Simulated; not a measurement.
# Fe (Fmmm): further runs

Runs on Fe. Level: PBEsol. Tasks: single point.

Everything below comes from runs of the program. Logs are shortened: lines on timing, memory, paths and dates and some standing lists are left out, and cuts for length are marked.

## (1) Starting point

The structure is orthorhombic, space group Fmmm (No. 69). Conventional cell: a = 2.997 Å, b = 3.883 Å, c = 3.930 Å, α = 90.00°, β = 90.00°, γ = 90.00°. Fe (site symmetry mmm) has 12 Fe at 2.45 to 2.76 Å as nearest neighbours.

## (2) Single point, PBEsol, collinear spin, program default start

input.yaml reads:

```yaml
crystal:
  lattice:
    - [0.0, 1.9417396906, 1.9651051623]
    - [1.4984397099, 0.0, 1.9651051623]
    - [1.4984397099, 1.9417396906, 0.0]
  atoms:
    - { symbol: Fe, position: [0.0, 0.0, 0.0] }
hamiltonian:
  xc: pbesol
  pseudopotentials: { kind: paw }
magnetization:
  spin_polarized: true
  initial_magnetization: 0.0
  spin_locking: { lock_magnetization: hard }
kpoints:
  mp_grid: { grid: [11, 11, 11] }
scf:
  occupations: { method: fermi_dirac, width: 0.05 }
  lower_state_search: "off"
output:
  forces: true
  stress: true
  eigenvalues: true
```

Potentials or basis: built-in PAW.

On the command line:

```bash
dft run input.yaml --threads 2 --pin off --max-ram 5632MiB --backend cpu --events-out ev --progress --plain --runs-dir out
```

The program printed:

```text
Warning: output.stress: scf.convergence.dr2_threshold = 1e-7 eV (the SCF's general default) is looser than the 1e-10 eV advised for a printed stress (1e-10 eV for each atom of the cell: 1). What an SCF threshold leaves in a stress goes as its square root, and in the free energy as the threshold itself, and one threshold admits the most on a small cell: of the crystals measured, under no hybrid functional and no lock of the moments, on runs that ended without the residual-converged pass, on stresses that held no estimate of that error, the worst erred by over 100 MPa in a component at 1e-7 eV an atom and by under 5 at 1e-10. Set scf.convergence.dr2_threshold to 1e-10 eV or tighter. The threshold is an SCF's pass mark: one that does not reach it within its budget of iterations ends unconverged, or closes short of it on a stop that the run arms, and scf.convergence.dr2_threshold's page says what that costs each kind of run
Warning: RAYON_NUM_THREADS=2 ignored (pool sized by the plan → 2); use --threads N
Engine: dft, x86_64-unknown-linux-gnu
Pseudopotentials: kind: paw
Pseudopotential: Fe, paw, valence charge 16, recommended cutoff 420 eV (normal), Fe.paw
Functional definition: PBEsol
  exchange = pbesol_x
  correlation = pbesol_c
Crystal: 1 atoms, lattice volume = 11.435 Å³
Basis set: ecut = 420 eV, 221 PW (Γ), exchange–correlation on 40×36×36 points (8 copies of the dense FFT grid, shifted against one another)
Bands: 12, of which v1, the nominal top of the filled ones, is band 8 counted from 1 (7 counted from 0)
Symmetry: 8 space group operations
Space group: Fmmm (ITA 69), of the structure as read, at distance tolerance 2.3e-5 Å
k-points: 216 of 1331
Non-local potential: Fe, projectors of the file, l = 0: 3, l = 1: 2, l = 2: 3, l = 3: 1
PAW form: soft (Blöchl's): semilocal exchange-correlation on the pseudo side does not see the compensation charge
PAW frozen core: Fe, regenerated for the run's functional, and the local potential with it (the file was generated under x = pbe(κ = 0.804, μ = 0.2195149727645171), c = pbe(β = 0.06672455060314922))
PAW one-centre angular grid: Fe, 590 points (default); XC on 64 Gauss nodes
Initial density: superposition of atomic densities (chi_scale 0.1, normalization cell)
Initial wavefunctions: pseudopotential atomic-orbital guess
Functional: x = pbesol(κ = 0.804, μ = 0.12345679012345678), c = pbesol(β = 0.046)
SCF iter   1: F=—  HF=-4448.604019 eV  |F-HF|=—  |Δ(HF+E_count)|=         —  Δρ=5.83e-2 (↑5.83e-2 ↓5.83e-2)  dr2=9.23e-1  dr2_m=0.00e0  M=0.000 μB ∫|m|=0.000 μB  β_m=0.30  ethr=3.10e-3  ⟨swp⟩=4.6  Hψ=12829  notcnv=0
preconditioner: auto → none  [metal: Δε(μ)=0.008 eV  Ē_g=9.635 eV  σ=0.050 eV  W_gap=0.04  n_scr=0 (ndim 8)  ℏωp=31.1 eV  f_vac=0.000  D(μ)=2.80/eV (n_scr^D=54)]
SCF iter   2: F=—  HF=-4448.415373 eV  |F-HF|=—  |Δ(HF+E_count)|=   1.89e-1  Δρ=9.42e-3 (↑9.42e-3 ↓9.42e-3)  dr2=1.74e-2  dr2_m=0.00e0  M=0.000 μB ∫|m|=0.000 μB  β_m=0.29  ethr=3.10e-3  ⟨swp⟩=2.9  Hψ=6137  notcnv=0
SCF iter   3: F=—  HF=-4448.394651 eV  |F-HF|=—  |Δ(HF+E_count)|=   2.07e-2  Δρ=7.64e-3 (↑7.64e-3 ↓7.64e-3)  dr2=9.30e-3  dr2_m=0.00e0  M=0.000 μB ∫|m|=0.000 μB  β_m=0.49  ethr=1.09e-4  ⟨swp⟩=2.5  Hψ=5084  notcnv=0
SCF iter   4: F=—  HF=-4448.382664 eV  |F-HF|=—  |Δ(HF+E_count)|=   1.20e-2  Δρ=1.70e-3 (↑1.70e-3 ↓1.70e-3)  dr2=2.71e-4  dr2_m=0.00e0  M=0.000 μB ∫|m|=0.000 μB  β_m=0.62  ethr=5.81e-5  ⟨swp⟩=2.1  Hψ=3982  notcnv=0
SCF iter   5: F=—  HF=-4448.381586 eV  |F-HF|=—  |Δ(HF+E_count)|=   1.08e-3  Δρ=6.88e-4 (↑6.88e-4 ↓6.88e-4)  dr2=5.32e-5  dr2_m=0.00e0  M=0.000 μB ∫|m|=0.000 μB  β_m=0.55  ethr=1.69e-6  ⟨swp⟩=3.0  Hψ=4922  notcnv=0
SCF iter   6: F=—  HF=-4448.381531 eV  |F-HF|=—  |Δ(HF+E_count)|=   5.45e-5  Δρ=1.63e-4 (↑1.63e-4 ↓1.63e-4)  dr2=5.73e-6  dr2_m=0.00e0  M=0.000 μB ∫|m|=0.000 μB  β_m=0.54  ethr=3.33e-7  ⟨swp⟩=2.1  Hψ=3570  notcnv=0
SCF iter   7: F=-4448.381529 eV  HF=-4448.381529 eV  |F-HF|=6.36e-8  |Δ(HF+E_count)|=   2.09e-6  Δρ=2.05e-5 (↑2.05e-5 ↓2.05e-5)  dr2=6.77e-8  dr2_m=0.00e0  M=0.000 μB ∫|m|=0.000 μB  ethr=6.25e-10  ⟨swp⟩=4.0  Hψ=12751  notcnv=0
SCF 1 converged in 7 iterations: F = -4448.381529 eV  dr2 = 6.77e-8
SCF converged after 7 iterations
Stability checked in part: among states of this total moment the steps that led to this state did not find it unstable. No probe was made; neither looks for a lower state of another moment (fixed_total_moment; see scf.lower_state_search)
Magnetization: 0.0000 μB (8.0000 up, 8.0000 down)
Absolute magnetization: 0.0000 μB (∫|ρ↑−ρ↓|)
Spin contamination: 0.0000 ħ² per cell (⟨S²⟩ above its minimum at these occupations)
Per-site moments (μB) at R_I (Å): [(0.0, 1.011733477502028)]
Free energy (F): -4448.381529 eV
Harris-Foulkes:  -4448.381529 eV  (|F-HF|=6.36e-8)
Internal energy: -4448.355963 eV  (E = F + TS)
E sigma→0 (E₀):  -4448.368746 eV
Entropy (-TS):   -0.025566 eV (-25.566 meV/atom)
Fermi energy:    18.282260 (↑ 18.282260, ↓ 18.282260) eV
--- Per-component energies (eV) ---
  E_band       = -216.658680
  E_kinetic    = 351.156359
  E_local      = -2068.644832  (includes V_loc(G=0)·N_el)
  E_nonlocal   = 216.769323
  E_hartree    = 864.990716
  E_xc         = -117.198219
  E_vxc        = -151.543911  (∫ρ·V_xc dr)
  E_paw        = -1332.724482  (= ΣΔE_a)
  E_vpaw       = -294.387079  (= ΣTr[D̂ρ^β])
  E_aug_tail   = 0.000949  (compensation charges beyond the density's cutoff)
  E_ewald      = -2362.884979
  E_core_change = 0.179202  (= ΣΔE_core)
  E_smearing   = -0.025566  (= −TS)
  E_closure    = 0.000000  (closes the sum)
  Σ components = -4448.381529   (vs F -4448.381529, Δ=0.00e0)
--- Forces (eV/Å), atoms counted from 1 ---
  atom   1  Fe     0.00000000     0.00000000    -0.00000000
  max |Σ_I F_I| component: 1.42e-31 eV/Å
--- Stress (GPa, compression-positive) ---
      -13.478317       0.000000      -0.000000
        0.000000     -35.624648      -0.000000
       -0.000000      -0.000000     -37.939262
  P = ⅓ Tr σ = -29.0141 GPa (-290.141 kbar)
--- Band table (eV; the first three rows and the last of 432) ---
  k-point 0 ↑: bands = ["-68.5401", "-34.4757", "-34.4754", "-34.4752", "9.7642", "16.5166", "16.6329", "17.0369", "17.9634", "18.4538", "41.3397", "42.8494"]
  k-point 1 ↑: bands = ["-68.5338", "-34.5101", "-34.4857", "-34.4752", "10.0973", "16.5287", "16.6385", "17.1008", "17.9065", "18.4129", "40.2156", "41.9727"]
  k-point 2 ↑: bands = ["-68.5170", "-34.6027", "-34.5133", "-34.4748", "11.0418", "16.4408", "16.5049", "17.5121", "17.8225", "18.3556", "36.6823", "40.6403"]
  k-point 215 ↓: bands = ["-68.4576", "-34.8719", "-34.6346", "-34.5098", "13.9791", "15.1998", "17.8190", "18.5147", "18.9830", "20.6373", "26.4781", "33.9369"]
```

It took 1.9 s on 2 threads of AMD EPYC 7R43 (Zen 3), shared host; peak memory 0.35 GiB.

Results:

```
Free energy     : -4448.3815 eV
Pressure        : -29.0 GPa
Net moment      : 0.00 μB per cell
Absolute moment : 0.00 μB per cell
```

Caveat: the pressure on the cell as given is tens of GPa; the total moment is fixed, so each spin has its own Fermi level; the PAW data sets come from PBE, with cores solved anew for the run's functional, which leaves a small shift of forces and pressure; the thresholds are loose for stress.

## (3) Single point, PBEsol, collinear spin, ferromagnetic start

input.yaml: that of step 2 with these lines changed.

```diff
@@ -6,3 +6,3 @@
   atoms:
-    - { symbol: Fe, position: [0.0, 0.0, 0.0] }
+    - { symbol: Fe, position: [0.0, 0.0, 0.0], spin: 0.8 }
 hamiltonian:
@@ -12,3 +12,3 @@
   spin_polarized: true
-  initial_magnetization: 0.0
+  initial_magnetization: 0.8
   spin_locking: { lock_magnetization: hard }
```

Potentials or basis: built-in PAW.

On the command line:

```bash
dft run input.yaml --threads 2 --pin off --max-ram 5632MiB --backend cpu --events-out ev --progress --plain --runs-dir out
```

The program printed:

```text
Warning: output.stress: scf.convergence.dr2_threshold = 1e-7 eV (the SCF's general default) is looser than the 1e-10 eV advised for a printed stress (1e-10 eV for each atom of the cell: 1). What an SCF threshold leaves in a stress goes as its square root, and in the free energy as the threshold itself, and one threshold admits the most on a small cell: of the crystals measured, under no hybrid functional and no lock of the moments, on runs that ended without the residual-converged pass, on stresses that held no estimate of that error, the worst erred by over 100 MPa in a component at 1e-7 eV an atom and by under 5 at 1e-10. Set scf.convergence.dr2_threshold to 1e-10 eV or tighter. The threshold is an SCF's pass mark: one that does not reach it within its budget of iterations ends unconverged, or closes short of it on a stop that the run arms, and scf.convergence.dr2_threshold's page says what that costs each kind of run
Warning: RAYON_NUM_THREADS=2 ignored (pool sized by the plan → 2); use --threads N
[... 6 set-up lines as earlier in the session ...]
Crystal: 1 atoms, lattice volume = 11.435 Å³
Basis set: ecut = 420 eV, 221 PW (Γ), exchange–correlation on 40×36×36 points (8 copies of the dense FFT grid, shifted against one another)
[... 53 lines left out ...]
  E_smearing   = -0.020615  (= −TS)
  E_closure    = -0.000000  (closes the sum)
  Σ components = -4448.496026   (vs F -4448.496026, Δ=0.00e0)
--- Forces (eV/Å), atoms counted from 1 ---
  atom   1  Fe     0.00000000     0.00000000    -0.00000000
  max |Σ_I F_I| component: 1.36e-31 eV/Å
--- Stress (GPa, compression-positive) ---
      -17.060267       0.000000      -0.000000
        0.000000     -28.927503      -0.000000
       -0.000000      -0.000000     -32.100105
  P = ⅓ Tr σ = -26.0293 GPa (-260.293 kbar)
--- Band table (eV; the first three rows and the last of 432) ---
  k-point 0 ↑: bands = ["-68.9825", "-34.9759", "-34.8838", "-34.8778", "9.7452", "16.2869", "16.3923", "16.6667", "17.5763", "17.7666", "41.3953", "42.8757", "43.1434"]
  k-point 1 ↑: bands = ["-68.9764", "-34.9949", "-34.8968", "-34.8898", "10.0779", "16.2960", "16.3890", "16.7436", "17.5161", "17.7349", "40.2195", "41.9881", "42.8697"]
  k-point 2 ↑: bands = ["-68.9598", "-35.0668", "-34.9191", "-34.9129", "11.0194", "16.1755", "16.2558", "17.1840", "17.4056", "17.7253", "36.6195", "40.6384", "42.5191"]
  k-point 215 ↓: bands = ["-67.9148", "-34.4104", "-34.0347", "-33.9897", "14.2935", "15.4472", "18.0384", "19.2551", "19.3746", "20.8547", "26.7894", "34.0114", "36.4458"]
```

It took 5.3 s on 2 threads of AMD EPYC 7R43 (Zen 3), shared host; peak memory 0.36 GiB.

Results:

* Free energy: -4448.4960 eV
* Pressure: -26.0 GPa
* Net moment: 0.80 μB per cell
* Absolute moment: 0.87 μB per cell
* Site moments: Fe +0.83 μB

Caveat: the total moment is fixed, so each spin has its own Fermi level; the PAW data sets come from PBE, with cores solved anew for the run's functional, which leaves a small shift of forces and pressure; the thresholds are loose for stress.

## (4) Single point, PBEsol, collinear spin, ferromagnetic start

input.yaml: that of step 3 with these lines changed.

```diff
@@ -6,3 +6,3 @@
   atoms:
-    - { symbol: Fe, position: [0.0, 0.0, 0.0], spin: 0.8 }
+    - { symbol: Fe, position: [0.0, 0.0, 0.0], spin: 1.5 }
 hamiltonian:
@@ -12,3 +12,3 @@
   spin_polarized: true
-  initial_magnetization: 0.8
+  initial_magnetization: 1.5
   spin_locking: { lock_magnetization: hard }
@@ -23 +23,5 @@
   eigenvalues: true
+  write_density: true
+  write_potential: true
+  elf: true
+  volumetric_format: npy
```

On the command line:

```bash
dft run input.yaml --threads 2 --pin off --max-ram 5632MiB --backend cpu --events-out ev --progress --plain --runs-dir out
```

Run time: 5.2 s. Hardware: 2 threads of AMD EPYC 7R43 (Zen 3), shared host; peak memory 0.37 GiB.

The run converged. Its results:

```
Free energy     : -4448.6820 eV
Pressure        : -20.1 GPa
Net moment      : 1.50 μB per cell
Absolute moment : 1.61 μB per cell
Site moments    : Fe +1.55 μB
```

Stress tensor (GPa, compression positive):
```
-23.49   0.00   0.00
  0.00 -16.92   0.00
  0.00   0.00 -19.94
```

Caveat: the total moment is fixed, so each spin has its own Fermi level; the PAW data sets come from PBE, with cores solved anew for the run's functional, which leaves a small shift of forces and pressure; the thresholds are loose for stress.

## (5) Overview

| spin | fixed moment (μB) | pressure (GPa) | moment (μB) |
| --- | --- | --- | --- |
| collinear, program default start | 0.0 | -29.0 | 0.00 |
| collinear, ferromagnetic start | 0.8 | -26.0 | 0.80 |
| collinear, ferromagnetic start | 1.5 | -20.1 | 1.50 |

Alike in all rows: task single point; level PBEsol; potentials or basis built-in PAW; cell as given; k mesh 11 × 11 × 11; cutoff (eV) 420; smearing fermi-dirac 0.05 eV.

Caveats: the total moment is fixed, so each spin has its own Fermi level; the PAW data sets come from PBE, with cores solved anew for the run's functional, which leaves a small shift of forces and pressure; the thresholds are loose for stress; the pressure on the cell as given is tens of GPa (some runs).

Total energies depend on the potentials used, so only differences within one code and one set of settings carry meaning.
